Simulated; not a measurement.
**CdI2 with Br replacing I, one structure, two calculations**

Cell: a supercell of CdI2 (space group P-3m1) built from a computed structure from the Materials Project (it need not be an observed phase), with the ions relaxed around the defect (PBE).

```cif
data_structure
_symmetry_space_group_name_H-M 'P 1'
_symmetry_Int_Tables_number 1
_cell_length_a 8.5774
_cell_length_b 8.5774
_cell_length_c 21.8468
_cell_angle_alpha 90.000
_cell_angle_beta 90.000
_cell_angle_gamma 120.000
_cell_volume 1391.97
loop_
_atom_site_label
_atom_site_type_symbol
_atom_site_fract_x
_atom_site_fract_y
_atom_site_fract_z
_atom_site_occupancy
Cd1 Cd 0.33131 0.16565 0.33149 1
Cd2 Cd 0.33333 0.66667 0.33160 1
Cd3 Cd 0.83435 0.16565 0.33149 1
Cd4 Cd 0.83435 0.66869 0.33149 1
Cd5 Cd 0.16664 0.33328 0.66670 1
Cd6 Cd 0.16664 0.83336 0.66670 1
Cd7 Cd 0.66667 0.33333 0.66669 1
Cd8 Cd 0.66672 0.83336 0.66670 1
Cd9 Cd 0.00000 0.00000 0.00084 1
Cd10 Cd 0.00022 0.50011 0.00091 1
Cd11 Cd 0.49989 0.99978 0.00091 1
Cd12 Cd 0.49989 0.50011 0.00091 1
I13 I 0.16651 0.33303 0.08006 1
I14 I 0.16651 0.83349 0.08006 1
I15 I 0.66667 0.33333 0.07995 1
I16 I 0.66697 0.83349 0.08006 1
I17 I 0.16671 0.33343 0.41062 1
I18 I 0.16671 0.83329 0.41062 1
I19 I 0.66667 0.33333 0.41047 1
I20 I 0.66657 0.83329 0.41062 1
I21 I 0.33342 0.16671 0.92166 1
I22 I 0.33333 0.66667 0.92164 1
I23 I 0.83329 0.16671 0.92166 1
I24 I 0.83329 0.66658 0.92166 1
I25 I 0.33332 0.16666 0.58747 1
I26 I 0.33333 0.66667 0.58744 1
I27 I 0.83334 0.16666 0.58747 1
I28 I 0.83334 0.66668 0.58747 1
Br29 Br 0.00000 0.00000 0.26344 1
I30 I 0.99960 0.49980 0.25261 1
I31 I 0.50020 0.00040 0.25261 1
I32 I 0.50020 0.49980 0.25261 1
I33 I 0.00000 0.00000 0.74590 1
I34 I 0.00002 0.50001 0.74584 1
I35 I 0.49999 0.99998 0.74584 1
I36 I 0.49999 0.50001 0.74584 1
```

Atoms are numbered from 1 in the order listed; like atoms form one site, named after its first atom.

First run. Level of theory: DFT, PBE, plane waves and PAW, scalar-relativistic, 420 eV cutoff, Γ-centred 3×3×1 k-points, Fermi–Dirac smearing 0.01 eV.

```json
{"site": "Cd1", "atom": "1", "V_zz (10²¹ V/m²)": "0.93", "η": "0.17"}
{"site": "Cd2", "atom": "2", "V_zz (10²¹ V/m²)": "0.093", "η": "0.00"}
{"site": "I13", "atom": "13", "V_zz (10²¹ V/m²)": "-5.60", "η": "0.02"}
{"site": "I15", "atom": "15", "V_zz (10²¹ V/m²)": "-5.67", "η": "0.00"}
{"site": "I17", "atom": "17", "V_zz (10²¹ V/m²)": "-5.34", "η": "0.16"}
{"site": "I19", "atom": "19", "V_zz (10²¹ V/m²)": "-5.99", "η": "0.00"}
{"site": "I21", "atom": "21", "V_zz (10²¹ V/m²)": "-5.55", "η": "0.01"}
{"site": "I22", "atom": "22", "V_zz (10²¹ V/m²)": "-5.46", "η": "0.00"}
{"site": "I25", "atom": "25", "V_zz (10²¹ V/m²)": "-5.49", "η": "0.00"}
{"site": "I26", "atom": "26", "V_zz (10²¹ V/m²)": "-5.43", "η": "0.00"}
{"site": "Br", "atom": "29", "V_zz (10²¹ V/m²)": "-9.25", "η": "0.00"}
{"site": "I30", "atom": "30", "V_zz (10²¹ V/m²)": "-7.18", "η": "0.45"}
{"site": "I33", "atom": "33", "V_zz (10²¹ V/m²)": "-5.44", "η": "0.00"}
{"site": "I34", "atom": "34", "V_zz (10²¹ V/m²)": "-5.47", "η": "0.00"}
```

Second run. The same atoms and settings, except that the functional is r2SCAN and the cutoff is 500 eV.

Question: Given the first result, estimate the second.

Answer: 

```csv
site,atom,V_zz,η,change of V_zz
Cd1,1,1.03,0.14,+0.10
Cd2,2,0.083,0.00,-0.01
I13,13,-5.21,0.01,+0.39
I15,15,-5.34,0.00,+0.33
I17,17,-4.94,0.16,+0.40
I19,19,-5.59,0.00,+0.40
I21,21,-5.18,0.01,+0.37
I22,22,-5.08,0.00,+0.38
I25,25,-5.10,0.00,+0.39
I26,26,-5.05,0.00,+0.38
Br,29,-8.79,0.00,+0.46
I30,30,-6.90,0.50,+0.28
I33,33,-5.07,0.00,+0.37
I34,34,-5.10,0.00,+0.37
```

The largest change of V_zz is on Br, from -9.25 to -8.79. In per cent, |V_zz| changes by +11 on Cd, -7 to -4 on I, -5 on Br (all sites that start above 0.5). The table leaves out 4 of the 18 sites, with |V_zz| up to 0.07; their tensors move by 0.01 at most along any direction. The statements above cover all sites.

The defect repeats with the cell of 36 atoms, so it feels its images: sites between two images don't show the values beside a lone defect, and zeros or small values of η there can come from the images' arrangement. Cd and I carry a gradient in the pure host already, so the values there aren't the defect's effect alone. The relaxation keeps the site symmetry 3m of the start, so the impurity can move only along its axis; a start off the site could end lower. Without spin–orbit coupling the gradients at and beside I can be off by some per cent, at some sites by more.
For the second run: With these PAW files V_zz is typically within 2 to 3 % of all-electron values, but misses above 10 % occur on I.

Cost: of two timed runs behind this (inputs of 36 atoms), the shorter took 3 min of wall time and the longer 3.4 min, on 4 threads of Arm Neoverse V2. Launch command: `dft run input.yaml --threads 4 --pin off --max-ram 8192MiB --backend cpu --events-out ev --progress --plain --runs-dir out`. The machines were shared, and the program was a development build.
